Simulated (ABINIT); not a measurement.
# ZrS (Fm-3m) in ABINIT: reference runs

Reference runs on ZrS: the cell as given and a disturbed copy.

Everything below comes from runs of ABINIT 10.8.3 (patched build). Logs are shortened: lines on timing, memory, paths and dates and some standing lists are left out, and cuts for length are marked. The log counts tension as positive stress, the text compression.

### 1 The structure

It takes space group Fm-3m (No. 225, cubic). Conventional cell: a = 5.250 Å, b = 5.250 Å, c = 5.250 Å, α = 90.00°, β = 90.00°, γ = 90.00°. Zr (site symmetry m-3m) is surrounded by 6 S at 2.62 Å. S (site symmetry m-3m) has 6 Zr at 2.62 Å as nearest neighbours.

### 2 Single point, PBEsol

Input file run.abi:

```
# Pseudopotentials
pp_dirpath "./"
pseudos "Zr.upf, S.upf"

# Structure
acell 3.7123106012 3.7123106012 3.7123106012 Angstrom
rprim
     0.0000000000     0.7071067812     0.7071067812
     0.7071067812     0.0000000000     0.7071067812
     0.7071067812     0.7071067812     0.0000000000
ntypat 2
znucl 40 16
natom 2
typat 1 2
xcart
     0.0000000000     0.0000000000     0.0000000000
     4.9605310771     4.9605310771     4.9605310771

# Plane-wave basis
ecut 33.0

# k points
kptopt 1
ngkpt 9 9 9
nshiftk 1
shiftk 0.0 0.0 0.0

# Exchange and correlation
ixc -116133

# Bands and occupations
nband 13
occopt 3
tsmear 0.00183747

# SCF cycle
nstep 100
tolvrs 1.0e-10

# Output
iomode 3
prtwf 0
prtden 0
prteig 0
prtebands 0
```

Potentials or basis: PseudoDojo NC SR PBEsol v0.4.1 standard.

Command:

```sh
$ abinit run.abi > log 2>&1
```

run.abo:

```text
.Version 10.8.3 of ABINIT
 Symmetries : space group Fm -3 m (#225); Bravais cF (face-center cubic)
================================================================================
 Values of the parameters that define the memory need of the present run
     intxc =       0    ionmov =       0      iscf =       7    lmnmax =       6
     lnmax =       6     mgfft =      40  mpssoang =       3    mqgrid =    3001
     natom =       2  nloc_mem =       1    nspden =       1   nspinor =       1
    nsppol =       1      nsym =      48    n1xccc =    2501    ntypat =       2
    occopt =       3   xclevel =       2
       mpw =        2222          nfft =       64000          nkpt =          35
================================================================================
================================================================================

--------------------------------------------------------------------------------
------------- Echo of variables that govern the present computation ------------
--------------------------------------------------------------------------------
 -outvars: echo values of preprocessed input variables --------
            acell      7.0152503306E+00  7.0152503306E+00  7.0152503306E+00 Bohr
              amu      9.12240000E+01  3.20660000E+01
             ecut      3.30000000E+01 Hartree
              ixc     -116133
         kptrlatt        9    0    0      0    9    0      0    0    9
          kptrlen      6.31372530E+01
            natom           2
            nband          13
            ngfft          40      40      40
             nkpt          35
            nstep         100
             nsym          48
           ntypat           2
           occopt           3
           prtden           0
        prtebands           0
           prteig           0
            prtwf           0
            rprim      0.0000000000E+00  7.0710678120E-01  7.0710678120E-01
                       7.0710678120E-01  0.0000000000E+00  7.0710678120E-01
                       7.0710678120E-01  7.0710678120E-01  0.0000000000E+00
          spgroup         225
           tolvrs      1.00000000E-10
           tsmear      1.83747000E-03 Hartree
            typat      1  2
           xangst      0.0000000000E+00  0.0000000000E+00  0.0000000000E+00
                       2.6250000000E+00  2.6250000000E+00  2.6250000000E+00
            xcart      0.0000000000E+00  0.0000000000E+00  0.0000000000E+00
                       4.9605310806E+00  4.9605310806E+00  4.9605310806E+00
             xred      0.0000000000E+00  0.0000000000E+00  0.0000000000E+00
                       5.0000000000E-01  5.0000000000E-01  5.0000000000E-01
            znucl       40.00000   16.00000

================================================================================

 chkinp: Checking input parameters for consistency.

================================================================================
== DATASET  1 ==================================================================

--- !DatasetInfo
iteration_state: {dtset: 1, }
dimensions: {natom: 2, nkpt: 35, mband: 13, nsppol: 1, nspinor: 1, nspden: 1, mpw: 2222, }
cutoff_energies: {ecut:  33.0, pawecutdg:  -1.0, }
electrons: {nelect:   1.80000000E+01, charge:   0.00000000E+00, occopt:   3.00000000E+00, tsmear:   1.83747000E-03, }
meta: {optdriver: 0, ionmov: 0, optcell: 0, iscf: 7, paral_kgb: 0, }
...

 Real(R)+Recip(G) space primitive vectors, cartesian coordinates (Bohr,Bohr^-1):
 R(1)=  0.0000000  4.9605311  4.9605311  G(1)= -0.1007957  0.1007957  0.1007957
 R(2)=  4.9605311  0.0000000  4.9605311  G(2)=  0.1007957 -0.1007957  0.1007957
 R(3)=  4.9605311  4.9605311  0.0000000  G(3)=  0.1007957  0.1007957 -0.1007957
 Unit cell volume ucvol=  2.4412627E+02 bohr^3
 Angles (23,13,12)=  6.00000000E+01  6.00000000E+01  6.00000000E+01 degrees

 getcut: wavevector=  0.0000  0.0000  0.0000  ngfft=  40  40  40
         ecut(hartree)=     33.000   => boxcut(ratio)=   2.20493

 getcut : COMMENT -
  Note that boxcut > 2.2 ; recall that boxcut=Gcut(box)/Gcut(sphere) = 2
  is sufficient for exact treatment of convolution.
  Such a large boxcut is a waste : you could raise ecut
  e.g. ecut=   40.109144 Hartrees makes boxcut=2

--- Pseudopotential description ------------------------------------------------
- pspini: atom type   1  psp file is ./Zr.upf
12 -116133 2 -1 1604                          pspcod,pspxc,lmax,lloc,mmax
     nproj     2     2     2

- pspini: atom type   2  psp file is ./S.upf
12 -116133 2 -1 1146                          pspcod,pspxc,lmax,lloc,mmax
     nproj     2     2     2

   4.96906426E+02                                ecore*ucvol(ha*bohr**3)
--------------------------------------------------------------------------------

================================================================================

--- !BeginCycle
iteration_state: {dtset: 1, }
solver: {iscf: 7, nstep: 100, nline: 4, wfoptalg: 0, }
tolerances: {tolvrs: 1.00E-10, }
...

     iter   Etot(hartree)      deltaE(h)  residm     vres2
 ETOT  1  -61.689093198157    -6.169E+01 9.913E-02 8.126E+01
 ETOT  2  -61.718512709705    -2.942E-02 2.744E-02 4.826E+01
 ETOT  3  -61.725130489494    -6.618E-03 2.107E-03 6.477E-02
 ETOT  4  -61.725144110139    -1.362E-05 1.865E-03 5.300E-04
 ETOT  5  -61.725144210349    -1.002E-07 5.820E-04 5.331E-05
 ETOT  6  -61.725144218120    -7.771E-09 3.696E-04 4.093E-07
 ETOT  7  -61.725144218221    -1.008E-10 2.861E-04 6.076E-10
 ETOT  8  -61.725144218226    -5.123E-12 1.467E-04 5.727E-12

 At SCF step    8       vres2   =  5.73E-12 < tolvrs=  1.00E-10 =>converged.

 Cartesian components of stress tensor (hartree/bohr^3)
  sigma(1 1)=  2.16826496E-04  sigma(3 2)=  0.00000000E+00
  sigma(2 2)=  2.16826496E-04  sigma(3 1)=  0.00000000E+00
  sigma(3 3)=  2.16826496E-04  sigma(2 1)=  0.00000000E+00

--- !ResultsGS
iteration_state: {dtset: 1, }
comment   : Summary of ground state results
lattice_vectors:
- [  0.0000000,   4.9605311,   4.9605311, ]
- [  4.9605311,   0.0000000,   4.9605311, ]
- [  4.9605311,   4.9605311,   0.0000000, ]
lattice_lengths: [   7.01525,    7.01525,    7.01525, ]
lattice_angles: [ 60.000,  60.000,  60.000, ] # degrees, (23, 13, 12)
lattice_volume:   2.4412627E+02
convergence: {deltae: -5.123E-12, res2:  5.727E-12, residm:  1.467E-04, diffor: null, }
etotal    :  -6.17251442E+01
entropy   :   0.00000000E+00
fermie    :   4.19878444E-01
cartesian_stress_tensor: # hartree/bohr^3
- [  2.16826496E-04,   0.00000000E+00,   0.00000000E+00, ]
- [  0.00000000E+00,   2.16826496E-04,   0.00000000E+00, ]
- [  0.00000000E+00,   0.00000000E+00,   2.16826496E-04, ]
pressure_GPa:  -6.3793E+00
xred      :
- [  0.0000E+00,   0.0000E+00,   0.0000E+00, Zr]
- [  5.0000E-01,   5.0000E-01,   5.0000E-01,  S]
cartesian_forces: # hartree/bohr
- [ -0.00000000E+00,  -0.00000000E+00,  -0.00000000E+00, ]
- [ -0.00000000E+00,  -0.00000000E+00,  -0.00000000E+00, ]
force_length_stats: {min:   0.00000000E+00, max:   0.00000000E+00, mean:   0.00000000E+00, }
...

 Integrated electronic density in atomic spheres:
 ------------------------------------------------
 Atom  Sphere_radius  Integrated_density
    1        2.00000          8.41074999
    2        2.00000          3.99955094
================================================================================

 ----iterations are completed or convergence reached----

 Mean square residual over all n,k,spin=   73.376E-08; max=  14.672E-05
 reduced coordinates (array xred) for    2 atoms
       0.000000000000      0.000000000000      0.000000000000
       0.500000000000      0.500000000000      0.500000000000
 rms dE/dt=  0.0000E+00; max dE/dt=  0.0000E+00; dE/dt below (all hartree)
    1       0.000000000000      0.000000000000      0.000000000000
    2       0.000000000000      0.000000000000      0.000000000000

 cartesian coordinates (angstrom) at end:
    1      0.00000000000000     0.00000000000000     0.00000000000000
    2      2.62500000002917     2.62500000002917     2.62500000002917

 cartesian forces (hartree/bohr) at end:
    1     -0.00000000000000    -0.00000000000000    -0.00000000000000
    2     -0.00000000000000    -0.00000000000000    -0.00000000000000
 frms,max,avg= 0.0000000E+00 0.0000000E+00   0.000E+00  0.000E+00  0.000E+00 h/b

 cartesian forces (eV/Angstrom) at end:
    1     -0.00000000000000    -0.00000000000000    -0.00000000000000
    2     -0.00000000000000    -0.00000000000000    -0.00000000000000
 frms,max,avg= 0.0000000E+00 0.0000000E+00   0.000E+00  0.000E+00  0.000E+00 e/A
 length scales=  7.015250330572  7.015250330572  7.015250330572 bohr
              =  3.712310601200  3.712310601200  3.712310601200 angstroms
 Fermi (or HOMO) energy (hartree) =   0.41988   Average Vxc (hartree)=  -0.42958
 Eigenvalues (hartree) for nkpt=  35  k points:
 kpt#   1, nband= 13, wtk=  0.00137, kpt=  0.0000  0.0000  0.0000 (reduced coord)
  -1.41234   -0.60338   -0.60338   -0.60338   -0.15936    0.29334    0.29334    0.29334
   0.37192    0.37192    0.37192    0.39649    0.39649
      occupation numbers for kpt#   1
   2.00000    2.00000    2.00000    2.00000    2.00000    2.00000    2.00000    2.00000
   2.00000    2.00000    2.00000    1.99999    1.99999
 prteigrs : prtvol=0 or 1, do not print more k-points.

--- !EnergyTerms
iteration_state     : {dtset: 1, }
comment             : Components of total free energy in Hartree
kinetic             :  1.84358347234249E+01
hartree             :  7.79247608289015E+00
xc                  : -1.31927582639670E+01
Ewald energy        : -4.95005823371954E+01
psp_core            :  2.03544837594193E+00
local_psp           : -3.40166154044475E+01
non_local_psp       :  6.72149087580141E+00
internal            : -6.17247059475515E+01
'-kT*entropy'       : -4.38270674862302E-04
total_energy        : -6.17251442182264E+01
total_energy_eV     : -1.67962674041104E+03
band_energy         : -4.70679972688513E+00
...

 Cartesian components of stress tensor (hartree/bohr^3)
  sigma(1 1)=  2.16826496E-04  sigma(3 2)=  0.00000000E+00
  sigma(2 2)=  2.16826496E-04  sigma(3 1)=  0.00000000E+00
  sigma(3 3)=  2.16826496E-04  sigma(2 1)=  0.00000000E+00

-Cartesian components of stress tensor (GPa)         [Pressure= -6.3793E+00 GPa]
- sigma(1 1)=  6.37925575E+00  sigma(3 2)=  0.00000000E+00
- sigma(2 2)=  6.37925575E+00  sigma(3 1)=  0.00000000E+00
- sigma(3 3)=  6.37925575E+00  sigma(2 1)=  0.00000000E+00

== END DATASET(S) ==============================================================
================================================================================

 -outvars: echo values of variables after computation  --------
            acell      7.0152503306E+00  7.0152503306E+00  7.0152503306E+00 Bohr
           etotal     -6.1725144218E+01
            fcart     -0.0000000000E+00 -0.0000000000E+00 -0.0000000000E+00
                      -0.0000000000E+00 -0.0000000000E+00 -0.0000000000E+00
            rprim      0.0000000000E+00  7.0710678120E-01  7.0710678120E-01
                       7.0710678120E-01  0.0000000000E+00  7.0710678120E-01
                       7.0710678120E-01  7.0710678120E-01  0.0000000000E+00
           strten      2.1682649584E-04  2.1682649584E-04  2.1682649584E-04
                       0.0000000000E+00  0.0000000000E+00  0.0000000000E+00
           xangst      0.0000000000E+00  0.0000000000E+00  0.0000000000E+00
                       2.6250000000E+00  2.6250000000E+00  2.6250000000E+00
             xred      0.0000000000E+00  0.0000000000E+00  0.0000000000E+00
                       5.0000000000E-01  5.0000000000E-01  5.0000000000E-01
 Calculation completed.
```

Wall time 26 s (1 thread of Arm Neoverse V2, shared host); peak memory 0.08 GiB.

Results:

| Item | Value |
| --- | --- |
| Free energy | -1679.6267 eV |
| Pressure | -6.4 GPa |
| Band gap on the k mesh | none (metal or under the smearing width) |
| Valence electrons inside the program's atomic spheres | Zr 8.41; S 4.00 |

Levels at points of the mesh, in eV from the Fermi level:
| k point | band 6 | band 7 | band 8 | band 9 | band 10 | band 11 | band 12 | band 13 |
| --- | --- | --- | --- | --- | --- | --- | --- | --- |
| (0.00, 0.00, 0.00) | -3.44 | -3.44 | -3.44 | -1.31 | -1.31 | -1.31 | -0.64 | -0.64 |

### 3 Single point, PBEsol (atoms moved at random, drawn with an rms of 0.05 Å)

Input file run.abi:

```
pp_dirpath "./"
pseudos "Zr.upf, S.upf"

acell 3*1.0 Angstrom
rprim
     0.0000000000     2.6250000000     2.6250000000
     2.6250000000     0.0000000000     2.6250000000
     2.6250000000     2.6250000000     0.0000000000
ntypat 2
znucl 40 16
natom 2
typat 1 2
xcart
     0.0000656250    -0.0235725000     0.0542613750
     2.5905731250     2.6157836250     2.6113342500 Angstrom
chkprim 0
chksymtnons 0
tolsym 1.0e-6

ecut 33.0

kptopt 1
ngkpt 9 9 9
nshiftk 1
shiftk 0.0 0.0 0.0

ixc -116133

nband 13
occopt 3
tsmear 0.00183747

nstep 100
tolvrs 1.0e-10

iomode 3
prtwf 0
prteig 0
prtebands 0
enunit 1
prtden 1
prtvha 1
prtvclmb 1
prtpot 1
prtelf 1
```

Potentials or basis: PseudoDojo NC SR PBEsol v0.4.1 standard.

Command:

```sh
$ abinit run.abi > log 2>&1
```

Run time: 4.9 min. Hardware: 1 thread of Arm Neoverse V2, shared host; peak memory 0.23 GiB.

The run converged. Its results:

```
Free energy                                           : -1679.6136 eV
Pressure                                              : -6.0 GPa
Largest force                                         : 0.349 eV/Å
Band gap on the k mesh                                : none (metal or under the smearing width)
Valence electrons inside the program's atomic spheres : Zr 8.41; S 4.01
```

Forces on the atoms (eV/Å):
```
Zr  -0.149  0.061 -0.310
S    0.149 -0.061  0.310
```

Stress tensor (GPa, compression positive):
```
-6.22  0.03 -0.13
 0.03 -6.44  0.05
-0.13  0.05 -5.42
```

Levels at points of the mesh, in eV from the Fermi level:
| k point | band 5 | band 6 | band 7 | band 8 | band 9 | band 10 | band 11 | band 12 | band 13 |
| --- | --- | --- | --- | --- | --- | --- | --- | --- | --- |
| (0.00, 0.00, 0.00) | -15.75 | -3.49 | -3.48 | -3.48 | -1.29 | -1.24 | -1.22 | -0.60 | -0.54 |
